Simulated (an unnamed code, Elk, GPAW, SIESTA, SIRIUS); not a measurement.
One calculation of PbO2, 5 ways

```xyz
3
Lattice="0.0000 2.7020 2.7020 2.7020 0.0000 2.7020 2.7020 2.7020 0.0000" Properties=species:S:1:pos:R:3 pbc="T T T"
Pb    0.0000    0.0000    0.0000
O     4.0530    4.0530    4.0530
O     1.3510    1.3510    1.3510
```

The cell comes from a database or a generator and needn't be the stable form of this composition.

Alike in all runs: task equation of state; functional PBEsol; k mesh 9 × 9 × 9; occupations fermi-dirac, width 0.05 eV; no spin polarisation; no spin-orbit coupling.

```csv
program and potentials,plane-wave cutoff (eV),notes,equilibrium volume (Å³/atom),bulk modulus (GPa)
"SIRIUS, PseudoDojo 0.4.1 PBEsol standard (scalar relativistic)",1152,-,12.71,153.1
"SIESTA, files PseudoDojo sr-pbesol-0.4.1-standard, DZP (energy shift 0.003 Ry; two zetas on semicore shells)",-,atomic basis,13.04,149.7
"Elk, all-electron APW+lo, large basis",-,-,12.63,153.7
"unnamed code, all-electron LAPW, scalar-relativistic",-,-,?,?
"GPAW, PAW data sets generated for this functional",800,-,12.51,159.4
```

Q: Estimate from the other rows what the run with the unnamed code, all-electron LAPW, scalar-relativistic gave.

A: Equilibrium volume 12.63 Å³/atom; bulk modulus 154.7 GPa. The other rows, which needn't bracket it: equilibrium volume 12.51 to 13.04; bulk modulus 149.7 to 159.4.

Run times: PBEsol equation of state in the unnamed code, 54 s on 2 threads. The hosts were shared, so the times are rough. The unnamed code was a development build.
